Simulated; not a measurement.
**Zr3Pb under changes of volume**

One of the cells (23.163 Å³/atom); the others are scaled copies at fixed shape and fractional positions:

```
CELL_PARAMETERS angstrom
-2.19226 2.19226 4.81960
2.19226 -2.19226 4.81960
2.19226 2.19226 -4.81960
ATOMIC_POSITIONS crystal
Pb 0.00000 0.00000 0.00000
Zr 0.50000 0.50000 0.00000
Zr 0.25000 0.75000 0.50000
Zr 0.75000 0.25000 0.50000
```

The cell comes from a database or a generator and needn't be the stable form of this composition.

```yaml
Program: an electronic-structure code
Functional: PBE
Potentials_or_basis: built-in PAW
Cutoff: "420 eV (not typed: the program's choice for these potentials)"
k_mesh: 9 × 9 × 9
Occupations: fermi-dirac, width 0.05 eV
Spin: no spin polarisation
```

```csv
volume (Å³/atom),energy over the lowest point (meV/atom),pressure (GPa)
21.773,31.67,7.2
22.237,14.45,4.7
22.700,4.11,2.5
23.163,0.00,0.4
23.626,1.53,-1.4
24.090,?,?
24.553,19.39,-4.6
```

Question: What does the run at 24.090 Å³/atom give?

Answer: Energy over the lowest point 8.16 meV/atom; pressure -3.1 GPa.

Worked out: A Birch-Murnaghan fit of order 3 (a polynomial in V^(-2/3)) to the other rows has its minimum at 23.26 Å³/atom with B0 = V·E''(V) = 96 GPa and B' = 4.0 at fixed shape and positions, which overstates the stiffness. It gives 8.15 meV/atom at 24.090 Å³/atom, against the run's 8.16, and -dE/dV = -3.1 GPa, against -3.1.

Energies are extrapolated to zero smearing.

Run times: 7 timed runs behind this (PBE single point; inputs of 4 atoms) took 4.5 to 7.3 s of wall time each (median 5.2 s), on 2 threads of Arm Neoverse V2. Launch command: `dft run input.yaml --threads 2 --pin off --max-ram 5120MiB --backend cpu --events-out ev --progress --plain --runs-dir out`. The hosts were shared with other jobs. The program was a development build.
